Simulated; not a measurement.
**Li6VCl8: a run for the field gradients**

```yaml
crystal:
  lattice:
    - [0.0, 5.147, 5.147]
    - [5.147, 0.0, 5.147]
    - [5.147, 5.147, 0.0]
  atoms:
    - { symbol: Li, position: [0.5, 0.0, 0.0] }
    - { symbol: Li, position: [0.5, 0.0, 0.5] }
    - { symbol: Li, position: [0.0, 0.5, 0.5] }
    - { symbol: Li, position: [0.0, 0.5, 0.0] }
    - { symbol: Li, position: [0.5, 0.5, 0.0] }
    - { symbol: Li, position: [0.0, 0.0, 0.5] }
    - { symbol: V, position: [0.0, 0.0, 0.0], spin: 3.0 }
    - { symbol: Cl, position: [0.25, 0.25, 0.25] }
    - { symbol: Cl, position: [0.75, 0.75, 0.75] }
    - { symbol: Cl, position: [0.7590906998, 0.2409093002, 0.2409093002] }
    - { symbol: Cl, position: [0.2409093002, 0.7590906998, 0.2409093002] }
    - { symbol: Cl, position: [0.2409093002, 0.7590906998, 0.7590906998] }
    - { symbol: Cl, position: [0.7590906998, 0.2409093002, 0.7590906998] }
    - { symbol: Cl, position: [0.2409093002, 0.2409093002, 0.7590906998] }
    - { symbol: Cl, position: [0.7590906998, 0.7590906998, 0.2409093002] }
magnetization:
  spin_polarized: true
kpoints:
  mp_grid: { grid: [5, 5, 5] }
scf:
  occupations: { method: tetrahedron }
hamiltonian:
  xc: pbe
  pseudopotentials: { kind: nc }
  dispersion: d3bjatm
output:
  forces: true
  stress: true
  populations: true
  efg: { quadrupole_moments_barn: { Li: -0.0401, V: -0.052, Cl: -0.08112 } }
```

```sh
dft run input.yaml --threads 1 --pin off --max-ram 3072MiB --backend cpu --events-out ev --progress --plain --runs-dir out
```

(1) Does this calculation finish, and if not, why?

Answers

(1) The input was rejected before any iteration. The program says:

```
Error: output.efg without hamiltonian.pseudopotentials.kind: paw|paw_fr|all_electron or hamiltonian.pseudopotentials.kind: all_electron — the all-electron EFG reconstruction needs the PAW one-centre densities; drop the efg request, or set kind: paw (paw_fr under spin-orbit coupling) (under a functional that reads the kinetic-energy density, kind: paw is refused in some combinations and carries risks of its own in the rest: see hamiltonian.xc for the refusals and hamiltonian.pseudopotentials.kind for the risks, both in the input reference; kind: paw is refused beside gw.static_remainder)
```

Against a sound input the change was `hamiltonian.dispersion`: not typed → d3bjatm; `hamiltonian.pseudopotentials`: {kind: paw, frozen_core: stored} → {kind: nc}; `scf.occupations.width`: 0.02 → not typed; `scf.occupations.method`: fermi_dirac → tetrahedron. The message points to `hamiltonian.pseudopotentials`.

With the sound settings the run converges and gives V_zz (10²¹ V/m²) Cl10 2.57 (η 0.00), and under 0.004 at the other sites; a site carries the number of its first atom in the input. These hold for the positions as typed, which a relaxation reached. All moments are parallel here, as the start or the cell imposes; many such compounds order antiparallel, where fields and spin densities carried over to other atoms largely cancel. The magnetic order is the one that the run reached from its start moments, not necessarily the measured one.
